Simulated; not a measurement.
TiGa₂O₅: Coordination and O-17 quadrupole coupling

Cell: a computed structure from the Materials Project (it need not be an observed phase).

Space group C2/c (No. 15); a = 10.0965, b = 5.0434, c = 7.0633 Å, β = 110.60°.

```csv
site,Wyckoff,site symmetry,x,y,z
Ti,4a,-1,0.0000,0.0000,0.5000
Ga,8f,1,0.3638,0.9970,0.2743
O7,8f,1,0.4155,0.8341,0.0510
O9,8f,1,0.8151,0.1531,0.3501
O14,4e,2,0.5000,0.3035,0.2500
```

One atom of each set is listed; the run and its k-mesh use a cell of 16 atoms with edges of 5.64, 5.64, 7.06 Å.

All values are calculated (DFT, PBE, plane waves and PAW, scalar-relativistic, 420 eV cutoff, Γ-centred 5×5×4 k-points, Fermi–Dirac smearing 0.02 eV), not measured.

Q(O-17) = -25.58 mb.

**Question.** Rank these O sites by |C_Q|, smallest first.
A. O9: 2 Ga at 1.88–1.93 Å, 1 Ti at 1.95 Å
B. O14: 2 Ti at 2.02 Å, 2 Ga at 2.12 Å
C. O7: 1 Ti at 1.98 Å, 3 Ga at 2.00–2.29 Å

**Answer.** B (2.36 MHz, η = 0.01), C (2.65 MHz, η = 0.94), A (4.19 MHz, η = 0.89).

The run behind this (16 atoms in its input) took 50 s on one thread of Arm Neoverse V1. Command: `dft run input.yaml --threads 1 --pin off --max-ram 2560MiB --backend cpu --events-out ev --progress --plain --runs-dir out`. The host was shared, so the time is rough. The program was a development build.
